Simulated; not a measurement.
# ZrS (Fm-3m): settings compared

One crystal, ZrS, is run at these levels: PBEsol, PBEsol+D3(BJ), PBEsol+D3(BJ)-ATM, PBEsol+D4; tasks: relaxation of cell and atoms.

Everything below comes from runs of the program. Logs are shortened: lines on timing, memory, paths and dates and some standing lists are left out, and cuts for length are marked.

### 1 The crystal as given

It takes space group Fm-3m (No. 225, cubic). The conventional cell has a = 5.250 Å, b = 5.250 Å, c = 5.250 Å, α = 90.00°, β = 90.00°, γ = 90.00°. Around Zr (site symmetry m-3m) lie 6 S at 2.62 Å. S (site symmetry m-3m) is surrounded by 6 Zr at 2.62 Å.

### 2 Relaxation of cell and atoms, PBEsol

File input.yaml:

```yaml
crystal:
  lattice:
    - [0.0, 2.625, 2.625]
    - [2.625, 0.0, 2.625]
    - [2.625, 2.625, 0.0]
  atoms:
    - { symbol: Zr, position: [0.0, 0.0, 0.0] }
    - { symbol: S, position: [0.5, 0.5, 0.5] }
hamiltonian:
  xc: pbesol
  pseudopotentials: { kind: paw }
kpoints:
  mp_grid: { grid: [9, 9, 9] }
scf:
  occupations: { method: fermi_dirac, width: 0.05 }
output:
  forces: true
  stress: true
  eigenvalues: true
relax:
  f_tol: 0.01
  max_steps: 40
  cell: { stress_tol: 0.05 }
```

Potentials or basis: built-in PAW.

On the command line:

```console
$ dft run input.yaml --threads 2 --pin off --max-ram 5632MiB --backend cpu --events-out ev --progress --plain --runs-dir out
```

The program printed:

```text
Warning: RAYON_NUM_THREADS=2 ignored (pool sized by the plan → 2); use --threads N
Engine: dft, aarch64-unknown-linux-gnu
Pseudopotentials: kind: paw
Pseudopotential: Zr, paw, valence charge 12, recommended cutoff 420 eV (normal), Zr.paw
Pseudopotential: S, paw, valence charge 6, recommended cutoff 420 eV (normal), S.paw
Functional definition: PBEsol
  exchange = pbesol_x
  correlation = pbesol_c
Crystal: 2 atoms, lattice volume = 36.176 Å³
Basis set: ecut = 420 eV, 725 PW (Γ), exchange–correlation on 50×50×50 points (8 copies of the dense FFT grid, shifted against one another)
Bands: 13, of which v1, the nominal top of the filled ones, is band 9 counted from 1 (8 counted from 0)
Symmetry: 48 space group operations
Space group: Fm-3m (ITA 225), of the structure as read, at distance tolerance 3.3e-5 Å
k-points: 35 of 729
Non-local potential: Zr, projectors of the file, l = 0: 3, l = 1: 2, l = 2: 2, l = 3: 2
Non-local potential: S, projectors of the file, l = 0: 2, l = 1: 2, l = 2: 2
PAW form: soft (Blöchl's): semilocal exchange-correlation on the pseudo side does not see the compensation charge
PAW frozen core: Zr, regenerated for the run's functional, and the local potential with it (the file was generated under x = pbe(κ = 0.804, μ = 0.2195149727645171), c = pbe(β = 0.06672455060314922))
PAW frozen core: S, regenerated for the run's functional, and the local potential with it (the file was generated under x = pbe(κ = 0.804, μ = 0.2195149727645171), c = pbe(β = 0.06672455060314922))
PAW one-centre angular grid: Zr, 590 points (default); XC on 64 Gauss nodes
PAW one-centre angular grid: S, 110 points (default); XC on 64 Gauss nodes
Initial density: superposition of atomic densities (neutral atoms: chi_scale 0, normalization atom), corrected by the library's trained network
Initial wavefunctions: pseudopotential atomic-orbital guess
Functional: x = pbesol(κ = 0.804, μ = 0.12345679012345678), c = pbesol(β = 0.046)
SCF iter   1: F=—  HF=-5016.574450 eV  |F-HF|=—  |Δ(HF+E_count)|=         —  Δρ=4.28e-3  dr2=7.83e-3  ethr=1.77e-3  ⟨swp⟩=5.3  Hψ=5688  notcnv=0
automatic band count: the SCF goes on with 17 bands, as 13 were too few: the levels above may hold too much charge
preconditioner: auto → none  [insulator: Δε(μ)=0.122 eV  Ē_g=11.406 eV  σ=0.050 eV  W_gap=0.50  n_scr=14 (ndim 8)  ℏωp=19.5 eV  f_vac=0.000  D(μ)=1.41/eV (n_scr^D=14)  ε∞_Penn≈3.9]
SCF iter   2: F=—  HF=-5016.570333 eV  |F-HF|=—  |Δ(HF+E_count)|=   4.12e-3  Δρ=2.06e-3  dr2=1.66e-3  ethr=4.35e-5  ⟨swp⟩=2.0  Hψ=1064  notcnv=0  defer=25
SCF iter   3: F=—  HF=-5016.570050 eV  |F-HF|=—  |Δ(HF+E_count)|=   2.83e-4  Δρ=3.49e-4  dr2=4.72e-5  ethr=9.22e-6  ⟨swp⟩=2.1  Hψ=718  notcnv=0  defer=26
SCF iter   4: F=—  HF=-5016.570059 eV  |F-HF|=—  |Δ(HF+E_count)|=   8.12e-6  Δρ=2.15e-4  dr2=1.95e-5  ethr=2.62e-7  ⟨swp⟩=2.0  Hψ=855  notcnv=0  defer=26
SCF iter   5: F=—  HF=-5016.570052 eV  |F-HF|=—  |Δ(HF+E_count)|=   6.67e-6  Δρ=9.17e-5  dr2=3.64e-6  ethr=1.09e-7  ⟨swp⟩=2.3  Hψ=823  notcnv=0  defer=26
SCF iter   6: F=—  HF=-5016.570051 eV  |F-HF|=—  |Δ(HF+E_count)|=   1.40e-6  Δρ=2.29e-5  dr2=2.26e-7  ethr=2.02e-8  ⟨swp⟩=2.6  Hψ=789  notcnv=0  defer=26
SCF iter   7: F=-5016.570050 eV  HF=-5016.570050 eV  |F-HF|=2.91e-9  |Δ(HF+E_count)|=   8.97e-8  Δρ=3.12e-6  dr2=4.16e-9  ethr=5.56e-10  ⟨swp⟩=7.2  Hψ=2221  notcnv=0
SCF 1 converged in 7 iterations: F = -5016.570050 eV  dr2 = 4.16e-9
relax step   1: F+E_penalty+E_count = -5016.57005044 eV  Δ(F+E_penalty+E_count) = +0.000e0 eV  max|allowed force component| = 4.372e-30 eV/Å  Δτ_max = 0.0000 Å  P = -6.484 GPa  Ω = 36.176 Å³  (7 SCF iters, dr2 threshold 1.00e-7 eV, accepted)
Crystal: 2 atoms, lattice volume = 33.384 Å³
Basis set: ecut = 420 eV, 645 PW (Γ), exchange–correlation on 50×50×50 points (8 copies of the dense FFT grid, shifted against one another)
Bands: 17, of which v1, the nominal top of the filled ones, is band 9 counted from 1 (8 counted from 0)
Initial density: handed on by an earlier stage of this run
Initial wavefunctions: those handed on with the density
iter 1 solved again at ethr=3.95e-6 eV; its pass at ethr=3.10e-3 eV (dr2=7.11e-4 eV) is discarded
SCF iter   1: F=—  HF=-5016.590834 eV  |F-HF|=—  |Δ(HF+E_count)|=         —  Δρ=1.60e-3  dr2=7.22e-4  ethr=3.95e-6  ⟨swp⟩=2.6  Hψ=4102  notcnv=0
preconditioner: auto → none  [insulator: Δε(μ)=0.136 eV  Ē_g=12.033 eV  σ=0.050 eV  W_gap=0.54  n_scr=14 (ndim 8)  ℏωp=20.3 eV  f_vac=0.000  D(μ)=1.24/eV (n_scr^D=14)  ε∞_Penn≈3.9]
[... 26 lines left out ...]
iter 2 did not close the SCF: its close was put off for the readings that it lacked (scf_convergence_deferred on its scf_iter line)
SCF iter   2: F=-5016.606712 eV  HF=-5016.606713 eV  |F-HF|=5.84e-8  |Δ(HF+E_count)|=   1.60e-5  Δρ=2.45e-5  dr2=1.52e-7  ethr=4.85e-9  ⟨swp⟩=1.0  Hψ=599  notcnv=0
iter 3 did not close the SCF: its close was put off for the readings that it lacked (scf_convergence_deferred on its scf_iter line)
SCF iter   3: F=-5016.606712 eV  HF=-5016.606712 eV  |F-HF|=3.37e-10  |Δ(HF+E_count)|=   5.02e-8  Δρ=2.07e-6  dr2=1.20e-9  ethr=8.46e-10  ⟨swp⟩=1.1  Hψ=603  notcnv=0
iter 4 did not close the SCF: its close was put off for the readings that it lacked (scf_convergence_deferred on its scf_iter line)
SCF iter   4: F=-5016.606712 eV  HF=-5016.606712 eV  |F-HF|=5.46e-12  |Δ(HF+E_count)|=  1.85e-10  Δρ=3.42e-7  dr2=1.16e-11  ethr=6.68e-12  ⟨swp⟩=2.5  Hψ=917  notcnv=0
iter 5 did not close the SCF: its close was put off for the readings that it lacked (scf_convergence_deferred on its scf_iter line)
SCF iter   5: F=-5016.606712 eV  HF=-5016.606712 eV  |F-HF|=0.00e0  |Δ(HF+E_count)|=  4.55e-12  Δρ=6.88e-8  dr2=6.54e-13  ethr=1.00e-12  ⟨swp⟩=1.0  Hψ=595  notcnv=0
SCF iter   6: F=-5016.606712 eV  HF=-5016.606712 eV  |F-HF|=9.09e-13  |Δ(HF+E_count)|=  9.09e-13  Δρ=4.75e-9  dr2=4.90e-15  ethr=1.00e-12  ⟨swp⟩=1.0  Hψ=1330  notcnv=0
SCF 4 converged in 6 iterations: F = -5016.606712 eV  dr2 = 4.90e-15
relax step   4: F+E_penalty+E_count = -5016.60671246 eV  Δ(F+E_penalty+E_count) = -1.294e-4 eV  max|allowed force component| = 7.626e-30 eV/Å  Δτ_max = 0.0000 Å  P = -0.008 GPa  Ω = 34.457 Å³  energy of the carried Pulay correction = +2.551e-4 eV  (6 SCF iters, dr2 threshold 2.00e-7 eV, accepted)
Initial wavefunctions: pseudopotential atomic-orbital guess (no wavefunctions were taken with the density)
iter 1 solved again at ethr=7.17e-7 eV; its pass at ethr=3.10e-3 eV (dr2=1.29e-4 eV) is discarded
SCF iter   1: F=—  HF=-5016.606448 eV  |F-HF|=—  |Δ(HF+E_count)|=         —  Δρ=3.99e-5  dr2=5.83e-8  ethr=7.17e-7  ⟨swp⟩=2.1  Hψ=4484  notcnv=0
eigensolver tolerance schedule: the retry pair's looser diagonalisation over-reported the residual by 2211.77 of it (diagonalisation noise at 1.05 of the residual, at the tolerance the schedule requests for it); recorded, not acted on — ethr = c·dr2/N_el stays at c = 1.0e-1
SCF iter   2: F=—  HF=-5016.606465 eV  |F-HF|=—  |Δ(HF+E_count)|=   1.69e-5  Δρ=2.06e-5  dr2=1.50e-8  ethr=3.24e-10  ⟨swp⟩=2.3  Hψ=929  notcnv=0
SCF iter   3: F=—  HF=-5016.606465 eV  |F-HF|=—  |Δ(HF+E_count)|=   3.37e-8  Δρ=1.15e-6  dr2=2.82e-10  ethr=8.35e-11  ⟨swp⟩=2.1  Hψ=921  notcnv=0
iter 4 did not close the SCF: its close was put off for the readings that it lacked (scf_convergence_deferred on its scf_iter line)
SCF iter   4: F=-5016.606465 eV  HF=-5016.606465 eV  |F-HF|=9.09e-13  |Δ(HF+E_count)|=  9.73e-11  Δρ=4.02e-7  dr2=1.71e-11  ethr=1.57e-12  ⟨swp⟩=2.9  Hψ=888  notcnv=0
iter 5 did not close the SCF: its close was put off for the readings that it lacked (scf_convergence_deferred on its scf_iter line)
SCF iter   5: F=-5016.606465 eV  HF=-5016.606465 eV  |F-HF|=1.82e-12  |Δ(HF+E_count)|=  1.82e-12  Δρ=1.17e-7  dr2=1.16e-12  ethr=1.00e-12  ⟨swp⟩=1.0  Hψ=595  notcnv=0
SCF iter   6: F=-5016.606465 eV  HF=-5016.606465 eV  |F-HF|=9.09e-13  |Δ(HF+E_count)|=  9.09e-13  Δρ=1.82e-8  dr2=1.97e-14  ethr=1.00e-12  ⟨swp⟩=3.0  Hψ=1862  notcnv=0
SCF 5 converged in 6 iterations: F = -5016.606465 eV  dr2 = 1.97e-14
relax step   5: F+E_penalty+E_count = -5016.60646476 eV  Δ(F+E_penalty+E_count) = +2.477e-4 eV  max|allowed force component| = 6.574e-30 eV/Å  Δτ_max = 0.0000 Å  P = -0.010 GPa  Ω = 34.457 Å³  stress off target by 1.05e-2 GPa  SCF on the basis re-selected at this cell (its energy is not comparable with the rows above)  (6 SCF iters)
basis re-selected at this cell: Δ(F+E_penalty+E_count) = +2.477e-4 eV, ΔP = -0.002 GPa vs the last step (what re-selecting the basis moved, of the pressure what is left beyond the Pulay correction that the steps carried, after the strain that the cell walked since its last selection, with what the two solves' SCF thresholds leave and, on support functions, any second-order correction that the steps lacked; it is no measure of the basis error at this ecutwfc). This SCF's stress stands 1.05e-2 GPa from its target on what of the cell is left free (relax.cell.stress_tol is 5.00e-2 GPa) and its largest allowed force component is 6.57e-30 eV/Å (relax.f_tol is 1.00e-2 eV/Å): within both
SCF converged after 6 iterations
Free energy (F): -5016.606465 eV
Harris-Foulkes:  -5016.606465 eV  (|F-HF|=9.09e-13)
Internal energy: -5016.595547 eV  (E = F + TS)
E sigma→0 (E₀):  -5016.601006 eV
Entropy (-TS):   -0.010918 eV (-5.459 meV/atom)
Fermi energy:    15.213488 eV
--- Per-component energies (eV) ---
  E_band       = -60.113851
  E_kinetic    = 446.478521
  E_local      = -671.770434  (includes V_loc(G=0)·N_el)
  E_nonlocal   = 109.495919
  E_hartree    = 212.089456
  E_xc         = -259.670377
  E_vxc        = -281.907730  (∫ρ·V_xc dr)
  E_paw        = -3484.429076  (= ΣΔE_a)
  E_vpaw       = -86.589066  (= ΣTr[D̂ρ^β])
  E_aug_tail   = 0.000027  (compensation charges beyond the density's cutoff)
  E_ewald      = -1369.017252
  E_core_change = 0.227670  (= ΣΔE_core)
  E_smearing   = -0.010918  (= −TS)
  E_closure    = -0.000000  (closes the sum)
  Σ components = -5016.606465   (vs F -5016.606465, Δ=0.00e0)
--- Forces (eV/Å), atoms counted from 1 ---
  atom   1  Zr    -0.00000000     0.00000000     0.00000000
  atom   2  S      0.00000000     0.00000000     0.00000000
  max |Σ_I F_I| component: 7.63e-30 eV/Å
--- Stress (GPa, compression-positive) ---
       -0.010472      -0.000000      -0.000000
       -0.000000      -0.010472      -0.000000
       -0.000000      -0.000000      -0.010472
  P = ⅓ Tr σ = -0.0105 GPa (-0.105 kbar)
--- Band table (eV; the first three rows and the last of 35) ---
  k-point 0: bands = ["-34.5034", "-12.4984", "-12.4984", "-12.4984", "-0.7602", "11.7697", "11.7697", "11.7697", "13.8067", "13.8067", "13.8067", "14.5269", "14.5269", "17.4927", "22.4236", "27.8666", "27.8666"]
  k-point 1: bands = ["-34.4995", "-12.5511", "-12.5027", "-12.5027", "-0.5868", "10.8627", "11.1563", "11.1563", "14.0855", "14.0855", "14.1473", "15.3733", "15.3733", "18.1929", "22.9650", "26.9003", "27.2301"]
  k-point 2: bands = ["-34.4895", "-12.6811", "-12.5136", "-12.5136", "-0.1221", "9.3254", "10.2339", "10.2339", "14.6224", "14.7617", "14.7617", "17.1007", "17.1007", "19.5529", "23.6024", "25.4900", "25.4900"]
  k-point 34: bands = ["-34.4598", "-12.7624", "-12.7087", "-12.6334", "0.5025", "8.7420", "9.3464", "9.3795", "14.8294", "15.8219", "17.1987", "17.8018", "18.1601", "22.4687", "23.2469", "23.7942", "25.0600"]
--- Relaxed structure (4 steps of the walk, 4 accepted, 1 SCFs on fresh bases) ---
  F+E_penalty+E_count = -5016.60646476 eV   max|allowed force component| = 6.574e-30 eV/Å   (the final SCF, on the basis selected at the relaxed cell)
  cell:  # Å, volume = 34.4567 Å³
    - [-9.107977509231884e-34, 2.582744003291629, 2.5827440032916287]
    - [2.582744003291629, -3.5349143473902992e-34, 2.5827440032916287]
    - [2.582744003291629, 2.582744003291629, 9.203515734417658e-34]
  atoms:
    - { symbol: Zr, position: [-3.3627348235330667e-35, 2.4456253262058073e-35, 3.057031657757098e-35] }
    - { symbol: S, position: [0.49999999999999994, 0.49999999999999994, 0.49999999999999994] }
```

Wall time 4.3 s (2 threads of Arm Neoverse V1, shared host); peak memory 0.31 GiB.

Results:

| Property | Result |
| --- | --- |
| Free energy | -5016.6065 eV |
| Relaxed volume | 17.23 Å³/atom |
| Relaxed cell | a = 3.653 Å, b = 3.653 Å, c = 3.653 Å, α = 60.00°, β = 60.00°, γ = 60.00° |
| Space group after relaxing (to 0.05 Å) | Fm-3m (No. 225) |
| Energy gained by relaxing | 18.2 meV/atom |
| Ionic steps | 5 |
| Pressure after relaxing | 0.0 GPa |
| Band gap on the k mesh | none (metal or under the smearing width) |

Step by step:
| step | energy change (eV) | largest force (eV/Å) | volume (Å³) |
| --- | --- | --- | --- |
| 1 | 0.0000 | 0.0000 | 36.18 |
| 2 | -0.0205 | 0.0000 | 33.38 |
| 3 | -0.0365 | 0.0000 | 34.55 |
| 4 | -0.0367 | 0.0000 | 34.46 |
| 5 | -0.0364 | 0.0000 | 34.46 |

Final structure:
```yaml
crystal:
  lattice:
    - [0.00000, 2.58274, 2.58274]
    - [2.58274, 0.00000, 2.58274]
    - [2.58274, 2.58274, 0.00000]
  atoms:
    - { symbol: Zr, position: [0.00000, 0.00000, 0.00000] }
    - { symbol: S, position: [0.50000, 0.50000, 0.50000] }
```

Caveat: the plane-wave basis is chosen anew once the cell has moved, so the energies of steps on either side of that aren't comparable; the PAW data sets come from PBE, with cores solved anew for the run's functional, which leaves a small shift of forces and pressure.

### 3 Relaxation of cell and atoms, PBEsol+D3(BJ)

input.yaml, as its differences from that of step 2:

```diff
@@ -11,2 +11,3 @@
   pseudopotentials: { kind: paw }
+  dispersion: d3bj
 kpoints:
@@ -19,2 +20,6 @@
   eigenvalues: true
+  write_density: true
+  write_potential: true
+  elf: true
+  volumetric_format: npy
 relax:
```

Potentials or basis: built-in PAW.

On the command line:

```console
$ dft run input.yaml --threads 2 --pin off --max-ram 5632MiB --backend cpu --events-out ev --progress --plain --runs-dir out
```

Run time: 5.2 s. Hardware: 2 threads of Arm Neoverse V1, shared host; peak memory 0.32 GiB.

Results (log left out):

- Free energy: -5017.6291 eV
- Relaxed volume: 16.68 Å³/atom
- Relaxed cell: a = 3.613 Å, b = 3.613 Å, c = 3.613 Å, α = 60.00°, β = 60.00°, γ = 60.00°
- Space group after relaxing (to 0.05 Å): Fm-3m (No. 225)
- Energy gained by relaxing: 51.5 meV/atom
- Ionic steps: 6
- Pressure after relaxing: 0.0 GPa
- Band gap on the k mesh: none (metal or under the smearing width)

The path:
```csv
step,energy change (eV),largest force (eV/Å),volume (Å³)
1,0.0000,0.0000,36.18
2,-0.0511,0.0000,31.58
3,-0.1023,0.0000,33.62
4,-0.1033,0.0000,33.38
5,-0.1033,0.0000,33.36
6,-0.1029,0.0000,33.36
```

Final structure:
```
Zr S
1.0
     0.00000    2.55503    2.55503
     2.55503    0.00000    2.55503
     2.55503    2.55503    0.00000
Zr S
1 1
Direct
  0.00000 0.00000 0.00000
  0.50000 0.50000 0.50000
```

Levels at points of the mesh, in eV from the Fermi level:
```tsv
k point	band 7	band 8	band 9	band 10	band 11	band 12
(0.00, 0.00, 0.00)	-3.44	-3.44	-1.48	-1.48	-1.48	-0.72
```

Caveat: the plane-wave basis is chosen anew once the cell has moved, so the energies of steps on either side of that aren't comparable; pairwise dispersion overbinds metals, which lowers pressure and volume; the PAW data sets come from PBE, with cores solved anew for the run's functional, which leaves a small shift of forces and pressure.

### 4 Relaxation of cell and atoms, PBEsol+D3(BJ)-ATM

input.yaml, as its differences from that of step 3:

```diff
@@ -11,3 +11,3 @@
   pseudopotentials: { kind: paw }
-  dispersion: d3bj
+  dispersion: d3bjatm
 kpoints:
```

On the command line:

```console
$ dft run input.yaml --threads 2 --pin off --max-ram 5632MiB --backend cpu --events-out ev --progress --plain --runs-dir out
```

It took 5.7 s on 2 threads of Arm Neoverse V1, shared host; peak memory 0.32 GiB.

The run converged. Its results:

```yaml
Free_energy: -5017.5459 eV
Relaxed_volume: 16.76 Å³/atom
Relaxed_cell: a = 3.620 Å, b = 3.620 Å, c = 3.620 Å, α = 60.00°, β = 60.00°, γ = 60.00°
Space_group_after_relaxing_to_0.05_Å: Fm-3m (No. 225)
Energy_gained_by_relaxing: 45.3 meV/atom
Ionic_steps: 6
Pressure_after_relaxing: 0.0 GPa
Band_gap_on_the_k_mesh: none (metal or under the smearing width)
```

Step by step:
```tsv
step	energy change (eV)	largest force (eV/Å)	volume (Å³)
1	0.0000	0.0000	36.18
2	-0.0446	0.0000	31.84
3	-0.0901	0.0000	33.76
4	-0.0909	0.0000	33.55
5	-0.0909	0.0000	33.53
6	-0.0906	0.0000	33.53
```

Final structure:
```
Zr S
1.0
     0.00000    2.55937    2.55937
     2.55937    0.00000    2.55937
     2.55937    2.55937    0.00000
Zr S
1 1
Direct
  0.00000 0.00000 0.00000
  0.50000 0.50000 0.50000
```

Levels at points of the mesh, in eV from the Fermi level:
```
           k point  band 7  band 8  band 9  band 10  band 11  band 12
(0.00, 0.00, 0.00)   -3.44   -3.44   -1.47    -1.47    -1.47    -0.72
```

Caveat: the plane-wave basis is chosen anew once the cell has moved, so the energies of steps on either side of that aren't comparable; pairwise dispersion overbinds metals, which lowers pressure and volume; the PAW data sets come from PBE, with cores solved anew for the run's functional, which leaves a small shift of forces and pressure.

[end of part 1 of 2]
